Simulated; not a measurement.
Set up this calculation, as the native input.

* Task: relaxation of cell and atoms
* Functional: PBEsol
* Potentials or basis: built-in PAW
* Cutoff: 420 eV (not typed: the program's choice for these potentials)
* k mesh: 7 × 7 × 7
* Occupations: fermi-dirac, width 0.05 eV
* Spin: no spin polarisation
* Target pressure: 20 GPa
* Target pressure (GPa): 20

CSO:

```
S O C
1.0
     2.60072   -3.62786    0.00000
     2.60072    3.62786    0.00000
    -0.93099    0.00000    4.14162
S O C
1 1 1
Cartesian
  0.6916 0.0000 4.1354
  3.6703 0.0000 1.8075
  2.7876 0.0000 1.0286
```

The cell comes from a database or a generator and needn't be the stable form of this composition.

These files were run (other wordings do the same):

input.yaml

```yaml
crystal:
  lattice:
    - [2.600716, -3.627861, 0.0]
    - [2.600716, 3.627861, 0.0]
    - [-0.93099, 0.0, 4.141623]
  atoms:
    - { symbol: S, position: [0.311682, 0.311682, 0.998505] }
    - { symbol: O, position: [0.783742, 0.783742, 0.436429] }
    - { symbol: C, position: [0.580387, 0.580387, 0.248345] }
hamiltonian:
  xc: pbesol
  pseudopotentials: { kind: paw }
kpoints:
  mp_grid: { grid: [7, 7, 7] }
scf:
  occupations: { method: fermi_dirac, width: 0.05 }
output:
  forces: true
  stress: true
  eigenvalues: true
relax:
  f_tol: 0.01
  max_steps: 40
  cell: { stress_tol: 0.05, p_target: 20.0 }
```

Potentials or basis: built-in PAW.

Command:

```bash
$ dft run input.yaml --threads 2 --pin off --max-ram 5632MiB --backend cpu --events-out ev --progress --plain --runs-dir out
```

It gave:

```
Relaxed volume                                         : 11.78 Å³/atom
Relaxed cell                                           : a = 3.292 Å, b = 3.292 Å, c = 3.292 Å, α = 94.54°, β = 94.54°, γ = 94.54°
Space group after relaxing (to 0.05 Å)                 : R3m (No. 160)
Energy change on relaxing (the enthalpy is what falls) : +312.9 meV/atom
Ionic steps                                            : 15
Pressure after relaxing                                : 20.0 GPa
Band gap on the k mesh                                 : 2.92 eV, indirect (least direct gap 2.94 eV)
```

Caveat: the volume moved by over 15 %; odd divisions of the mesh miss points on the zone boundary, where band edges often lie, so the gap on the mesh can be too wide; the plane-wave basis is chosen anew once the cell has moved, so the energies of steps on either side of that aren't comparable; the pressure holds a Pulay correction of +0.6 GPa for the finite cutoff; the PAW data sets come from PBE, with cores solved anew for the run's functional, which leaves a small shift of forces and pressure.

It took 69 s on 2 threads of Arm Neoverse V2, with other jobs on the host, peak memory 0.43 GiB.
